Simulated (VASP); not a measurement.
Write the native input for VASP 6.6.1 that does the following.

| Property | Result |
| --- | --- |
| Task | single point |
| Functional | PBE |
| Potentials or basis | VASP PAW PBE potentials, release 64 (Cr_pv, Na_pv, O) |
| Cutoff | 520 eV |
| k mesh | 10 × 10 × 10 |
| Occupations | gaussian, width 0.028 eV |
| Spin | collinear spin, ferromagnetic start |
| Starting moments | [3.0, 0.0, 0.0, 0.0] μB |
| Further INCAR settings | ALGO = Normal; EDIFF = 1e-06 |

The structure of NaCrO2 lies in POSCAR:

```
NaCrO2
1.0
    1.4954021916      0.8633708579      5.2541103959
   -1.4954021916      0.8633708579      5.2541103959
    0.0000000000     -1.7267417157      5.2541103959
Cr Na O
1 1 2
Direct
    0.0000000000      0.0000000000      0.0000000000
    0.5000000000      0.5000000000      0.5000000000
    0.7328037200      0.7328037200      0.7328037200
    0.2671962800      0.2671962800      0.2671962800
```

The cell is a database's computed one.

One way to write it, as run:

INCAR

```
SYSTEM = NaCrO2
PREC = Accurate ; ENCUT = 520
EDIFF = 1E-6 ; ISMEAR = 0
SIGMA = 0.028000000000000004 ; LREAL = .False.
LASPH = .True. ; NELM = 150
ALGO = Normal ; ISIF = 2
LWAVE = .False. ; LCHARG = .False.
ISPIN = 2 ; MAGMOM = 3 0 0 0
LORBIT = 11 ; LMAXMIX = 4
GGA = PE
```

KPOINTS

```
regular mesh
0
Gamma
  10 10 10
  0 0 0
```

Potentials or basis: VASP PAW PBE potentials, release 64 (Cr_pv, Na_pv, O).

Command:

```bash
$ cat potpaw_PBE.64/Cr_pv/POTCAR potpaw_PBE.64/Na_pv/POTCAR potpaw_PBE.64/O/POTCAR > POTCAR
$ mpirun -np 1 vasp_std > vasp.out
```

It gave:

* Pressure: 4.7 GPa
* Band gap on the k mesh: 1.33 eV, indirect (least direct gap 1.56 eV)
* Net moment: 3.00 μB per cell
* Site moments: Cr +2.83; Na -0.00; O +0.01 μB
* Valence electrons inside the program's atomic spheres: Cr 10.71; Na 6.08; O 5.04

Caveat: a cell with one magnetic atom can't hold antiferromagnetic order, which such compounds often take.

Run time: 11 min on 1 thread of Intel(R) Xeon(R) Platinum 8488C (Sapphire Rapids), on a shared host, peak memory 0.41 GiB.
